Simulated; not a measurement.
Deforming LaAs

```xyz
2
Lattice="0.0000 3.0991 3.0991 3.0991 0.0000 3.0991 3.0991 3.0991 0.0000" Properties=species:S:1:pos:R:3 pbc="T T T"
La    0.0000    0.0000    0.0000
As    3.0991    3.0991    3.0991
```

Atom numbers follow the list: La1, As2.

The conventional cell has a = 6.198 Å, b = 6.198 Å, c = 6.198 Å, α = 90.00°, β = 90.00°, γ = 90.00°. Around La (atom 1) lie 6 As at 3.10 Å. As (atom 2) has 6 La at 3.10 Å as nearest neighbours.

The cell is the one relaxed in the Materials Project (mp-708), not relaxed further here; entries there can be hypothetical.

No spin–orbit coupling, which matters for the heavy atoms here.

Theory: DFT, PBEsol, all-electron LAPW, scalar-relativistic.

Sampling and basis: a Γ-centred 10×10×10 k mesh, Fermi–Dirac smearing of 0.05 eV, basis error target 1 meV/atom, no spin polarisation.

The unchanged cell is at -2.77 GPa.

In a metal, stresses and small energies carry noise from the k mesh.

x, y and z are the Cartesian axes of the cell as listed; fractional coordinates follow a strain, and an engineering shear is twice the off-diagonal strain component.

(1) One change gave: energy change +7 meV/atom; stress change (xx, yy, zz, yz, xz, xy) -1.12, -1.12, 2.68, 0.00, 0.00, 0.00 GPa, compression positive. Which change was it?
A. atom 1 (La) moved by (0.0000, 0.0000, 0.0800) Å
B. z strained by -2 % at fixed volume
C. equal xy, yz and zx engineering shear strains of -2 %

Answers

(1) B. For equal xy, yz and zx engineering shear strains of -2 %: energy change +3 meV/atom; stress change (xx, yy, zz, yz, xz, xy) -0.01, -0.01, -0.01, 0.56, 0.56, 0.56 GPa, compression positive. For atom 1 (La) moved by (0.0000, 0.0000, 0.0800) Å: energy change +4 meV/atom; stress change (xx, yy, zz, yz, xz, xy) -0.05, -0.05, 0.39, 0.00, 0.00, 0.00 GPa, compression positive; change of the force on La1 (0.000, 0.000, -0.201) eV/Å.

Timing: 4 timed runs behind this (inputs of 2 atoms) took 11 to 44 s of wall time each, on one thread (processor not recorded). Launch command of the longest: `dft run input.yaml --threads 1 --pin off --max-ram 2048MiB --backend cpu --events-out ev --progress --plain --runs-dir out`. The program was a development build.
